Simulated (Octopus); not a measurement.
# InP (F-43m) in Octopus: equation of state

Aim: energy against volume of InP in PBE, for its equilibrium volume and stiffness.

Program: Octopus 16.4. These are calculated values, not measurements. Logs are shortened: lines on timing, memory, paths and dates and some standing lists are left out, and cuts for length are marked.

## Step 1: Starting point

It takes space group F-43m (No. 216, cubic). Conventional cell: a = 5.861 Å, b = 5.861 Å, c = 5.861 Å, α = 90.00°, β = 90.00°, γ = 90.00°. In (site symmetry -43m) is surrounded by 4 P at 2.54 Å. P (site symmetry -43m) is surrounded by 4 In at 2.54 Å.

## Step 2: Equation of state, PBE, 25.17 Å³/atom

File inp:

```
CalculationMode = gs
UnitsOutput = eV_Angstrom
PeriodicDimensions = 3
ExperimentalFeatures = yes
PseudopotentialSet = pseudodojo_pbe
%LatticeParameters
 1*angstrom | 1*angstrom | 1*angstrom
%
%LatticeVectors
 0 | 2.9305 | 2.9305
 2.9305 | 0 | 2.9305
 2.9305 | 2.9305 | 0
%
%ReducedCoordinates
 "In" | 0 | 0 | 0
 "P" | 0.75 | 0.75 | 0.75
%
%Spacing
 0.14290872*angstrom | 0.14290872*angstrom | 0.14290872*angstrom
%
DerivativesOrder = 8
%KPointsGrid
 8 | 8 | 8
%
KPointsUseSymmetries = yes
XCFunctional = gga_x_pbe + gga_c_pbe
SmearingFunction = fermi_dirac
Smearing = 0.05*eV
ExtraStates = 6
Eigensolver = chebyshev_filter
ConvRelDens = 3e-7
MaximumIter = 120
%Output
 density | cube
 elf | cube
 potential | cube
%
```

Potentials or basis: pseudodojo_pbe (PseudoDojo 0.5, PBE).

On the command line:

```
$ OMP_NUM_THREADS=1 octopus > out.log
```

out.log:

```text
Running octopus

[... 17 lines left out ...]

****************************** Species *******************************
  Species 'In'
    type             : pseudopotential
    file             : 'In.upf'
    file format      : UPF2
    valence charge   : 13.0
    atomic number    :  49
    form on file     : kleinman-bylander
    lmax             : 2
    llocal           : -1
    projectors per l : 2
    total projectors : 6
    application form : kleinman-bylander
    orbitals         :  9
    bound orbitals   :  9

  Species 'P'
    type             : pseudopotential
    file             : 'P.upf'
    file format      : UPF2
    valence charge   : 5.0
    atomic number    :  15
    form on file     : kleinman-bylander
    lmax             : 2
    llocal           : -1
    projectors per l : 2
    total projectors : 6
    application form : kleinman-bylander
    orbitals         :  4
    bound orbitals   :  4

**********************************************************************

***************************** Symmetries *****************************
Space group No.  216
International: F-43m
Schoenflies: Td^2
Info: The system has    24 symmorphic symmetries that can be used.
  Index                Rotation matrix                      Fractional translations
    1 :     1   0   0     0   1   0     0   0   1      0.000000    0.000000    0.000000
    2 :     0   0  -1     1   0  -1     0   1  -1      0.000000    0.000000    0.000000
    3 :     0  -1   1     0  -1   0     1  -1   0      0.000000    0.000000    0.000000
    4 :    -1   1   0    -1   0   1    -1   0   0      0.000000    0.000000    0.000000
    5 :    -1   0   0    -1   0   1    -1   1   0      0.000000    0.000000    0.000000
    6 :     1  -1   0     0  -1   0     0  -1   1      0.000000    0.000000    0.000000
[... 16 lines left out ...]
   23 :     1   0  -1     0   0  -1     0   1  -1      0.000000    0.000000    0.000000
[... 222 lines left out ...]
      1      29      -10.238812    2.000000   ( 1.1E-03)
      1      28      -10.225595    2.000000   ( 2.0E-03)
      1      26      -10.223714    2.000000   ( 1.0E-03)
      1      25      -10.213489    2.000000   ( 1.5E-03)
      1      27      -10.211056    2.000000   ( 1.6E-03)
      1      23      -10.206740    2.000000   ( 1.8E-03)
      1      24      -10.205243    2.000000   ( 6.9E-04)
      1      21      -10.197458    2.000000   ( 1.5E-03)
[... 23 lines left out ...]
     15       9       16.110249    0.000000   ( 8.5E-02)
     15      26       16.230128    0.000000   ( 1.2E-01)
     15      25       16.527457    0.000000   ( 1.4E-01)
     15      14       16.640614    0.000000   ( 9.4E-02)
     15      23       16.767437    0.000000   ( 1.3E-01)
     15      20       16.914388    0.000000   ( 9.9E-02)
     15      29       17.516897    0.000000   ( 1.4E-01)
     15      24       17.931542    0.000000   ( 9.4E-02)

Density of states:

-%--------------------------------------------------------------------
-%--------------------------------------------------------------------
-%--------------------------------------------------------------------
-%--------------------------------------------------------------------
-%--------------------------------------------------------------------
-%--------------------------------------------------------------------
-%--------------------------------------------------------------------
-%--------------------------------------------------------------------
%%--------------------------------------------------------------------
%%------%%----------%----%%%%%%--------%-%%-%-%%%%%--%--%%----%-------
                                  ^

Fermi energy =     3.456390 eV

**********************************************************************

*********************** SCF CYCLE ITER #    2 ************************
 etot  = -1.99559520E+03 abs_ev   =  3.09E+00 rel_ev   =  2.72E-02
 ediff =        3.23E-01 abs_dens =  4.15E-01 rel_dens =  2.31E-02
Matrix vector products: 725
Converged eigenvectors: 0
[... 151 lines left out ...]
*********************** SCF CYCLE ITER #   15 ************************
 etot  = -1.99715944E+03 abs_ev   =  4.79E-06 rel_ev   =  4.21E-08
 ediff =        5.99E-07 abs_dens =  5.93E-07 rel_dens =  3.30E-08
Matrix vector products: 725
Converged eigenvectors: 190

#  State  KPoint  Eigenvalue [eV]  Occupation    Error
      1      29      -10.821098    2.000000   ( 2.5E-08)
      1      26      -10.807566    2.000000   ( 2.5E-08)
      1      28      -10.805903    2.000000   ( 1.7E-08)
      1      24      -10.798444    2.000000   ( 1.8E-08)
      1      25      -10.793540    2.000000   ( 1.4E-08)
      1      27      -10.787836    2.000000   ( 1.7E-08)
      1      23      -10.786996    2.000000   ( 1.7E-08)
      1      21      -10.786726    2.000000   ( 1.7E-08)
[... 23 lines left out ...]
     15      17       14.484895    0.000000   ( 1.6E-02)
     15      29       14.503442    0.000000   ( 1.9E-02)
     15      26       14.546633    0.000000   ( 1.7E-02)
     15      28       14.836478    0.000000   ( 1.3E-02)
     15      23       14.885879    0.000000   ( 1.4E-02)
     15       9       14.905890    0.000000   ( 2.6E-02)
     15      27       14.922299    0.000000   ( 1.3E-02)
     15      21       15.044772    0.000000   ( 1.0E-02)

Density of states:

-%--------------------------------------------------------------------
-%--------------------------------------------------------------------
-%--------------------------------------------------------------------
-%--------------------------------------------------------------------
-%--------------------------------------------------------------------
-%--------------------------------------------------------------------
-%--------------------------------------------------------------------
%%--------------------------------------------------------------------
%%--------------------------------------------------------------------
%%----------%%%---------%-----%%%%%%%--------%-%--%%%%%%-%-%%-%%%--%--
                                        ^

Fermi energy =     3.988759 eV

**********************************************************************

Info: SCF converged in   15 iterations

** Warning:
**   Some of the states are not fully converged!

Info: Number of matrix-vector products:      10875
Info: Writing output to static/

Info: Finished writing information to 'restart/gs'.

Octopus emitted 20 warnings.
```

static/info:

```text
**

********************** Brillouin zone sampling ***********************
Dimensions of the k-point grid      =  8  8  8
Total number of k-points            = 512
[... 545 lines left out ...]
      rel_energy =  8.16497300E-09 ( 0.00000000E+00)
      abs_dens =  5.93349631E-07 ( 0.00000000E+00)
      rel_dens =  3.29638684E-08 ( 3.00000000E-07)
      abs_evsum =  4.78578227E-06 ( 0.00000000E+00) [eV]
      rel_evsum =  4.20716822E-08 ( 0.00000000E+00)

Forces on the ions [eV/A]
 Ion                        x              y              z
   1        In  -2.83568892E-23   0.00000000E+00   2.83568892E-23
   2         P   2.83568892E-23   0.00000000E+00  -2.83568892E-23
 ----------------------------------------------------------
 Max abs force   2.83568892E-23   0.00000000E+00   2.83568892E-23
   Total force   0.00000000E+00   0.00000000E+00   0.00000000E+00
```

Run time: 4.2 min. Hardware: 1 thread of Arm Neoverse V1, shared host; peak memory 0.7 GiB.

Results:

```
Free energy            : -1997.1594 eV
Band gap on the k mesh : 0.71 eV, direct
```

Caveat: spin-orbit coupling is left out, which moves the levels of the heavy elements.

## Step 3: Equation of state, PBE, 24.66 Å³/atom (volume scaled by 0.98)

Edit inp of step 2 so:

```diff
@@ -9,5 +9,5 @@
 %LatticeVectors
- 0 | 2.9305 | 2.9305
- 2.9305 | 0 | 2.9305
- 2.9305 | 2.9305 | 0
+ 0 | 2.9108316221 | 2.9108316221
+ 2.9108316221 | 0 | 2.9108316221
+ 2.9108316221 | 2.9108316221 | 0
 %
@@ -18,3 +18,3 @@
 %Spacing
- 0.14290872*angstrom | 0.14290872*angstrom | 0.14290872*angstrom
+ 0.14194957*angstrom | 0.14194957*angstrom | 0.14194957*angstrom
 %
@@ -32,6 +32 @@
 MaximumIter = 120
-%Output
- density | cube
- elf | cube
- potential | cube
-%
```

Potentials or basis: pseudodojo_pbe (PseudoDojo 0.5, PBE).

On the command line:

```
$ OMP_NUM_THREADS=1 octopus > out.log
```

Run time: 4.2 min. Hardware: 1 thread of Arm Neoverse V1, shared host; peak memory 0.7 GiB.

It converged, with:

```yaml
Free_energy: -1997.1294 eV
Band_gap_on_the_k_mesh: 0.82 eV, direct
```

Caveat: spin-orbit coupling is left out, which moves the levels of the heavy elements.

## Step 4: Equation of state, PBE, 25.67 Å³/atom (volume scaled by 1.02)

Edit inp of step 3 so:

```diff
@@ -9,5 +9,5 @@
 %LatticeVectors
- 0 | 2.9108316221 | 2.9108316221
- 2.9108316221 | 0 | 2.9108316221
- 2.9108316221 | 2.9108316221 | 0
+ 0 | 2.9499078504 | 2.9499078504
+ 2.9499078504 | 0 | 2.9499078504
+ 2.9499078504 | 2.9499078504 | 0
 %
@@ -18,3 +18,3 @@
 %Spacing
- 0.14194957*angstrom | 0.14194957*angstrom | 0.14194957*angstrom
+ 0.14385516*angstrom | 0.14385516*angstrom | 0.14385516*angstrom
 %
```

Potentials or basis: pseudodojo_pbe (PseudoDojo 0.5, PBE).

On the command line:

```
$ OMP_NUM_THREADS=1 octopus > out.log
```

out.log:

```text
Running octopus

[... 17 lines left out ...]

****************************** Species *******************************
  Species 'In'
    type             : pseudopotential
    file             : 'In.upf'
    file format      : UPF2
    valence charge   : 13.0
    atomic number    :  49
    form on file     : kleinman-bylander
    lmax             : 2
    llocal           : -1
    projectors per l : 2
    total projectors : 6
    application form : kleinman-bylander
    orbitals         :  9
    bound orbitals   :  9

  Species 'P'
    type             : pseudopotential
    file             : 'P.upf'
    file format      : UPF2
    valence charge   : 5.0
    atomic number    :  15
    form on file     : kleinman-bylander
    lmax             : 2
    llocal           : -1
    projectors per l : 2
    total projectors : 6
    application form : kleinman-bylander
    orbitals         :  4
    bound orbitals   :  4

[... 312 lines left out ...]
 etot  = -1.99567557E+03 abs_ev   =  3.04E+00 rel_ev   =  2.62E-02
 ediff =        3.19E-01 abs_dens =  4.22E-01 rel_dens =  2.35E-02
Matrix vector products: 725
Converged eigenvectors: 0
[... 139 lines left out ...]
*********************** SCF CYCLE ITER #   14 ************************
 etot  = -1.99718077E+03 abs_ev   =  1.09E-05 rel_ev   =  9.42E-08
 ediff =        1.48E-06 abs_dens =  2.65E-06 rel_dens =  1.47E-07
Matrix vector products: 725
Converged eigenvectors: 0

#  State  KPoint  Eigenvalue [eV]  Occupation    Error
      1      29      -10.949853    2.000000   ( 3.3E-08)
      1      26      -10.937041    2.000000   ( 4.1E-08)
      1      28      -10.935458    2.000000   ( 5.2E-08)
      1      24      -10.928463    2.000000   ( 5.4E-08)
      1      25      -10.923718    2.000000   ( 5.4E-08)
      1      27      -10.918333    2.000000   ( 4.1E-08)
      1      23      -10.917522    2.000000   ( 5.3E-08)
      1      21      -10.917331    2.000000   ( 5.3E-08)
[... 23 lines left out ...]
     15      29       14.331722    0.000000   ( 2.2E-02)
     15      26       14.341177    0.000000   ( 2.4E-02)
     15      10       14.391333    0.000000   ( 4.0E-02)
     15      28       14.598296    0.000000   ( 2.1E-02)
     15      23       14.640566    0.000000   ( 2.1E-02)
     15      27       14.676589    0.000000   ( 1.8E-02)
     15       9       14.730715    0.000000   ( 2.5E-02)
     15      21       14.779602    0.000000   ( 1.9E-02)

Density of states:

-%--------------------------------------------------------------------
-%--------------------------------------------------------------------
-%--------------------------------------------------------------------
-%--------------------------------------------------------------------
-%--------------------------------------------------------------------
-%--------------------------------------------------------------------
-%--------------------------------------------------------------------
%%--------------------------------------------------------------------
%%--------------------------------------------------------------------
%%----------%%%---------%-----%-%%%%%--------%%%--%%%%%%-%-%%%%%%--%-%
                                       ^

Fermi energy =     3.752786 eV

**********************************************************************

Info: SCF converged in   14 iterations

** Warning:
**   Some of the states are not fully converged!

Info: Number of matrix-vector products:      10150
Info: Finished writing information to 'restart/gs'.

Octopus emitted 18 warnings.
```

static/info:

```text
**

********************** Brillouin zone sampling ***********************
Dimensions of the k-point grid      =  8  8  8
Total number of k-points            = 512
[... 545 lines left out ...]
      rel_energy =  2.01180960E-08 ( 0.00000000E+00)
      abs_dens =  2.65358520E-06 ( 0.00000000E+00)
      rel_dens =  1.47421400E-07 ( 3.00000000E-07)
      abs_evsum =  1.09480203E-05 ( 0.00000000E+00) [eV]
      rel_evsum =  9.42430288E-08 ( 0.00000000E+00)

Forces on the ions [eV/A]
 Ion                        x              y              z
   1        In   0.00000000E+00   0.00000000E+00   0.00000000E+00
   2         P   0.00000000E+00   0.00000000E+00   0.00000000E+00
 ----------------------------------------------------------
 Max abs force   0.00000000E+00   0.00000000E+00   0.00000000E+00
   Total force   0.00000000E+00   0.00000000E+00   0.00000000E+00
```

It took 4.1 min on 1 thread of Arm Neoverse V1, shared host; peak memory 0.7 GiB.

Results:

| Property | Result |
| --- | --- |
| Free energy | -1997.1808 eV |
| Band gap on the k mesh | 0.60 eV, direct |

Caveat: spin-orbit coupling is left out, which moves the levels of the heavy elements.

## Step 5: Equation of state, PBE, 24.16 Å³/atom (volume scaled by 0.96)

Edit inp of step 4 so:

```diff
@@ -9,5 +9,5 @@
 %LatticeVectors
- 0 | 2.9499078504 | 2.9499078504
- 2.9499078504 | 0 | 2.9499078504
- 2.9499078504 | 2.9499078504 | 0
+ 0 | 2.8908937935 | 2.8908937935
+ 2.8908937935 | 0 | 2.8908937935
+ 2.8908937935 | 2.8908937935 | 0
 %
@@ -18,3 +18,3 @@
 %Spacing
- 0.14385516*angstrom | 0.14385516*angstrom | 0.14385516*angstrom
+ 0.14097728*angstrom | 0.14097728*angstrom | 0.14097728*angstrom
 %
```

On the command line:

```
$ OMP_NUM_THREADS=1 octopus > out.log
```

It took 4.2 min on 1 thread of Arm Neoverse V1, shared host; peak memory 0.7 GiB.

The run converged. Its results:

- Free energy: -1997.0909 eV
- Band gap on the k mesh: 0.93 eV, direct

Caveat: spin-orbit coupling is left out, which moves the levels of the heavy elements.

## Step 6: Equation of state, PBE, 26.17 Å³/atom (volume scaled by 1.04)

Edit inp of step 5 so:

```diff
@@ -9,5 +9,5 @@
 %LatticeVectors
- 0 | 2.8908937935 | 2.8908937935
- 2.8908937935 | 0 | 2.8908937935
- 2.8908937935 | 2.8908937935 | 0
+ 0 | 2.9690636329 | 2.9690636329
+ 2.9690636329 | 0 | 2.9690636329
+ 2.9690636329 | 2.9690636329 | 0
 %
@@ -18,3 +18,3 @@
 %Spacing
- 0.14097728*angstrom | 0.14097728*angstrom | 0.14097728*angstrom
+ 0.14478931*angstrom | 0.14478931*angstrom | 0.14478931*angstrom
 %
```

Potentials or basis: pseudodojo_pbe (PseudoDojo 0.5, PBE).

On the command line:

```
$ OMP_NUM_THREADS=1 octopus > out.log
```

Wall time 4.1 min (1 thread of Arm Neoverse V1, shared host); peak memory 0.7 GiB.

It converged, with:

```
Free energy            : -1997.1951 eV
Band gap on the k mesh : 0.50 eV, direct
```

Caveat: spin-orbit coupling is left out, which moves the levels of the heavy elements.

## Step 7: Equation of state, PBE, 23.66 Å³/atom (volume scaled by 0.94)

Edit inp of step 6 so:

```diff
@@ -9,5 +9,5 @@
 %LatticeVectors
- 0 | 2.9690636329 | 2.9690636329
- 2.9690636329 | 0 | 2.9690636329
- 2.9690636329 | 2.9690636329 | 0
+ 0 | 2.8706770916 | 2.8706770916
+ 2.8706770916 | 0 | 2.8706770916
+ 2.8706770916 | 2.8706770916 | 0
 %
@@ -18,3 +18,3 @@
 %Spacing
- 0.14478931*angstrom | 0.14478931*angstrom | 0.14478931*angstrom
+ 0.13999140*angstrom | 0.13999140*angstrom | 0.13999140*angstrom
 %
@@ -32 +32,6 @@
 MaximumIter = 120
+%Output
+ density | cube
+ elf | cube
+ potential | cube
+%
```

On the command line:

```
$ OMP_NUM_THREADS=1 octopus > out.log
```

Wall time 4.2 min (1 thread of Arm Neoverse V1, shared host); peak memory 0.7 GiB.

Results (log left out):

```
Free energy            : -1997.0404 eV
Band gap on the k mesh : 1.05 eV, direct
```

Caveat: spin-orbit coupling is left out, which moves the levels of the heavy elements.

## Step 8: Equation of state, PBE, 26.68 Å³/atom (volume scaled by 1.06)

Edit inp of step 7 so:

```diff
@@ -9,5 +9,5 @@
 %LatticeVectors
- 0 | 2.8706770916 | 2.8706770916
- 2.8706770916 | 0 | 2.8706770916
- 2.8706770916 | 2.8706770916 | 0
+ 0 | 2.9879753761 | 2.9879753761
+ 2.9879753761 | 0 | 2.9879753761
+ 2.9879753761 | 2.9879753761 | 0
 %
@@ -18,3 +18,3 @@
 %Spacing
- 0.13999140*angstrom | 0.13999140*angstrom | 0.13999140*angstrom
+ 0.14571156*angstrom | 0.14571156*angstrom | 0.14571156*angstrom
 %
```

On the command line:

```
$ OMP_NUM_THREADS=1 octopus > out.log
```

Wall time 4.2 min (1 thread of Arm Neoverse V1, shared host); peak memory 0.69 GiB.

The run converged. Its results:

```
Free energy            : -1997.2017 eV
Band gap on the k mesh : 0.39 eV, direct
```

Caveat: spin-orbit coupling is left out, which moves the levels of the heavy elements.

## Step 9: Equation of state, PBE

Potentials or basis: pseudodojo_pbe (PseudoDojo 0.5, PBE).

No new run: the results of the series are fitted here.

What came out:

```yaml
Equilibrium_volume: "27.02 Å³/atom (rough: see the caveat)"
Bulk_modulus: 48 GPa (rough)
```

Energy against volume, from the lowest point:
| volume (Å³/atom) | energy (meV/atom) |
| --- | --- |
| 23.657 | 80.67 |
| 24.160 | 55.43 |
| 24.663 | 36.17 |
| 25.167 | 21.14 |
| 25.670 | 10.45 |
| 26.173 | 3.33 |
| 26.677 | 0.00 |

Caveat: the minimum lies near or beyond the end of the volumes run; the number of grid points is fixed, so the spacing changes with the cell, which shifts volumes and moduli.
